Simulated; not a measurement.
How fast does Cu move in AlN?

Computed with DFT PBE, scalar-relativistic, plane waves, PAW. Run with 420 eV cutoff, 2×2×2 k-mesh, Gaussian smearing of 0.02 eV, no spin polarisation.

Host crystal, relaxed:

```cif
data_structure
_symmetry_space_group_name_H-M 'P 1'
_symmetry_Int_Tables_number 1
_cell_length_a 3.1302
_cell_length_b 3.1302
_cell_length_c 5.0180
_cell_angle_alpha 90.000
_cell_angle_beta 90.000
_cell_angle_gamma 120.000
_cell_volume 42.58
loop_
_atom_site_label
_atom_site_type_symbol
_atom_site_fract_x
_atom_site_fract_y
_atom_site_fract_z
_atom_site_occupancy
Al1 Al 0.66667 0.33333 0.49923 1
Al2 Al 0.33333 0.66667 0.99923 1
N1 N 0.66667 0.33333 0.88077 1
N2 N 0.33333 0.66667 0.38077 1
```

In a supercell of 32 host sites with charge +1, interstitial Cu hops to an equivalent place, moving 2.51 Å. Climbing-image nudged elastic band at fixed cell; the order of the saddle wasn't checked, and the small cell leaves errors of about a tenth of an eV.

```csv
image,path (Å),E − E(0) (eV)
0,0.00,0.000
1,0.44,0.464
2,0.87,1.476
3,1.31,1.971
4,1.77,1.400
5,2.23,0.424
6,2.68,0.000
```

Problem. What are the barriers forward and back, and what attempt frequency does the shape suggest?

Solution. Forward 1.97 eV, back 1.97 eV, the ends being level. For a sinusoidal profile E_b sin²(πx/l), with the Cu atom alone moving, ν = (1/l)√(E_b/2m) = 4.9×10¹² s⁻¹, within an order of magnitude of the customary 10¹³ s⁻¹; a true prefactor needs the vibrations at the minimum and at the saddle.

Problem. With ν = 10¹³ s⁻¹, give the forward jump rate along this one path, the wait 1/k for that jump, the diffusivity D ≈ l²k and the distance √(Dt) covered in an hour at 300, 600 and 1000 K, taking the host as solid throughout.

Solution. k = ν exp(−E_b/k_BT):
```
T (K) k (1/s) wait (s) D (cm²/s)  √(Dt) in 1 h (nm)
  300  7.7×10⁻²¹  1.3×10²⁰  4.8×10⁻³⁶           1.3×10⁻⁹
  600   2.8×10⁻⁴      3610  1.7×10⁻¹⁹               0.25
 1000       1163  8.6×10⁻⁴  7.3×10⁻¹³                513
```

D = l²k holds for six equivalent jumps in three dimensions (z l²k/6) and is a scale otherwise. Long-range transport needs a connected net of such jumps, and traps slow it. D is that of an interstitial already there. An error of 0.1 eV in the barrier changes k by a factor of 48 at 300 K and 3.2 at 1000 K.

Cost: 1 run of about 14 core-minutes, on Arm Neoverse N1 (shared hosts).